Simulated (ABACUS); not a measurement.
Runs of ABACUS 3.10.1 on CsBr. Symmetry: Pm-3m, No. 221, cubic system. The conventional cell has a = 4.326 Å, b = 4.326 Å, c = 4.326 Å, α = 90.00°, β = 90.00°, γ = 90.00°. Around Cs (site symmetry m-3m) lie 8 Br at 3.75 Å. Br (site symmetry m-3m) has 8 Cs at 3.75 Å as nearest neighbours. The cell comes from a database or a generator and needn't be the stable form of this composition.

```csv
task,level,potentials or basis,cell,k mesh,cutoff (eV),SCF threshold on the density,eigensolver,symmetry key,threshold of the eigensolver,path,gap on the mesh (eV),pressure (GPa)
single point,PBE,"PseudoDojo NC SR 0.5 PBE standard, plane waves",as given,5 × 5 × 5,680,1e-08,dav,1,-,-,(b),(a)
relaxation of cell and atoms,rPW86PBE,"SG15 ONCV 1.2 PBE, plane waves",relaxed,5 × 5 × 5,816,1e-08,dav,1,-,-,4.17,0.0
single point,rPW86PBE,"SG15 ONCV 1.2 PBE, plane waves",as given,5 × 5 × 5,816,1e-08,dav,1,-,-,4.36,0.8
single point,PBE,"PseudoDojo NC SR 0.5 PBE stringent, DZP LCAO (the cutoffs set its grid)",as given,6 × 6 × 6,1361,1e-07,genelpa,1,-,-,4.45,0.7
```

Alike in all rows: no spin polarisation; smearing fermi-dirac 0.05 eV.

**Question.** Fill in the values left out.

**Answer.** (a) 0.6; (b) 4.43.

Caveats: spin-orbit coupling is left out, which moves the levels of the heavy elements; the potentials were made for another functional, which shifts forces and pressure (some runs); the atomic orbitals were generated for these runs and aren't a published set (some runs); the basis of atomic orbitals isn't converged, which shifts pressures, moduli and gaps (some runs).

A k mesh can miss the band edges, and the runs leave out spin-orbit coupling on Br, Cs.

The runs don't all hold the same shells in valence.

Wall times with 2 atoms in the input: rPW86PBE band structure, 3.5 s; PBE band structure (2 runs), 2.6 to 8.9 s each; rPW86PBE cell relaxation, 6.3 s. They ran on 4 MPI ranks of various AMD EPYC and Intel Xeon processors. Launch command: `OMP_NUM_THREADS=1 mpirun -np 4 abacus > log`. The times give a sense of scale, and aren't a controlled comparison. The hosts were shared with other jobs.
